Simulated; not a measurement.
## ScB2: the effect of target pressure

The system is ScB2.

```
CELL_PARAMETERS angstrom
3.15000 0.00000 0.00000
-1.57500 2.72798 0.00000
0.00000 0.00000 3.52000
ATOMIC_POSITIONS crystal
Sc 0.00000 0.00000 0.00000
B 0.66667 0.33333 0.50000
B 0.33333 0.66667 0.50000
```

Alike in all runs:

- Program: an electronic-structure code
- Task: relaxation of cell and atoms
- Functional: PBEsol
- Potentials or basis: built-in PAW
- Cutoff: 420 eV (not typed: the program's choice for these potentials)
- k mesh: 10 × 10 × 8
- Occupations: fermi-dirac, width 0.05 eV
- Spin: no spin polarisation

Each run relaxes the cell or the atoms first.

```tsv
target pressure	relaxed volume (Å³/atom)
0 GPa	9.83
2 GPa	9.73
5 GPa	?
10 GPa	9.39
20 GPa	9.02
30 GPa	8.72
```

Problem. What does the run with target pressure 5 GPa give?

Solution. Relaxed volume 9.60 Å³/atom.

Worked out: In Murnaghan's law V^(-B') rises as a straight line in P. The other rows fit best with B' = 3.7, V0 = 9.83 Å³/atom and B0 = 199 GPa, which gives 9.60 Å³/atom at 5 GPa, against the run's 9.60.

Caveats: the plane-wave basis is chosen anew once the cell has moved, so the energies of steps on either side of that aren't comparable; the PAW data sets come from PBE, with cores solved anew for the run's functional, which leaves a small shift of forces and pressure.

Cost: 6 timed runs behind this (PBEsol cell relaxation; inputs of 3 atoms) took 5.8 to 9.5 s of wall time each (median 8.8 s), on 2 threads of Arm Neoverse V1. Launch command: `dft run input.yaml --threads 2 --pin off --max-ram 5632MiB --backend cpu --events-out ev --progress --plain --runs-dir out`. The hosts were shared, and the program was a development build.
